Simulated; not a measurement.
# Polymorphs of Zr

Level of theory: DFT r2SCAN, scalar-relativistic, plane waves, PAW. All cells share a 500 eV cutoff and Γ-centred k meshes spaced at most 0.3 Å⁻¹ (0.19 for metals, 2π included).

These are static lattice energies at zero pressure. Larger cells and other orderings weren't all tried, so the list isn't exhaustive. For metals, differences of a few meV/atom aren't resolved. No run is spin-polarised.

| # | started from | space group | atoms | V (Å³/atom) | ΔE (meV/atom) | gap on mesh (eV) |
| --- | --- | --- | --- | --- | --- | --- |
| 1 | omega type | P6/mmm (No. 191) | 3 | 23.1 | 0 | 0.00 |
| 2 | database cell | P6_3/mmc (No. 194) | 2 | 23.5 | 12 | 0.00 |
| 3 | database cell | Ibam (No. 72) | 6 | 23.5 | 19 | 0.00 |
| 4 | samarium (9R) type | R-3m (No. 166) | 3 | 23.5 | 43 | 0.00 |
| 5 | dhcp type | P6_3/mmc (No. 194) | 4 | 23.6 | 68 | 0.00 |
| 6 | database cell | Fm-3m (No. 225) | 1 | 23.3 | 69 | 0.00 |
| 7 | database cell | Im-3m (No. 229) | 1 | 23.0 | 131 | 0.00 |
| 8 | beta-tungsten (A15) type | Pm-3n (No. 223) | 8 | 23.1 | 188 | 0.00 |
| 9 | black phosphorus type, changed | Fmmm (No. 69) | 2 | 23.6 | 206 | 0.00 |
| 10 | alpha-gallium type, changed | Fmmm (No. 69) | 2 | 25.0 | 277 | 0.00 |
| 11 | simple hexagonal type | P6/mmm (No. 191) | 1 | 23.8 | 414 | 0.00 |
| 12 | beta-tin type | I4_1/amd (No. 141) | 2 | 23.4 | 530 | 0.00 |
| 13 | alpha-boron type, changed | R-3m (No. 166) | 12 | 27.2 | 965 | 0.00 |
| 14 | simple cubic type | Pm-3m (No. 221) | 1 | 24.6 | 973 | 0.00 |
| 15 | graphite type, changed | P6_3/mmc (No. 194) | 4 | 26.2 | 1185 | 0.00 |
| 16 | lonsdaleite type, changed | P6/mmm (No. 191) | 2 | 31.9 | 1637 | 0.00 |
| 17 | diamond type | Fd-3m (No. 227) | 2 | 29.6 | 2598 | 0.00 |

The lowest structure: Space group P6/mmm (No. 191), hexagonal, a = 5.038 Å, c = 3.158 Å. Zr on Wyckoff site a (1 atom of the primitive cell) is coordinated by 14 Zr at 3.16–3.31 Å; around Zr on Wyckoff site d (2 atoms of the primitive cell) lie 3 Zr at 2.91 Å and 8 Zr at 3.16–3.31 Å.

Space group P6/mmm (No. 191). a = 5.038 Å, b = 5.038 Å, c = 3.158 Å, α = 90.00°, β = 90.00°, γ = 120.00°
```tsv
atom	site	symmetry	x	y	z
Zr	1a	6/mmm	0.0000	0.0000	0.0000
Zr	2d	-6m2	0.3333	0.6667	0.5000
```

The second: Space group P6_3/mmc (No. 194), hexagonal, a = 3.245 Å, c = 5.154 Å. Zr has 12 Zr at 3.19–3.25 Å.

Time and hardware: 25 of the runs behind this (r2SCAN cell relaxation) took 5.3 s to 10 min of wall time each (median 53 s), on 1 to 8 threads of Intel Xeon Platinum 8488C (Sapphire Rapids), where recorded. Some hosts were shared, and the program was a development build.
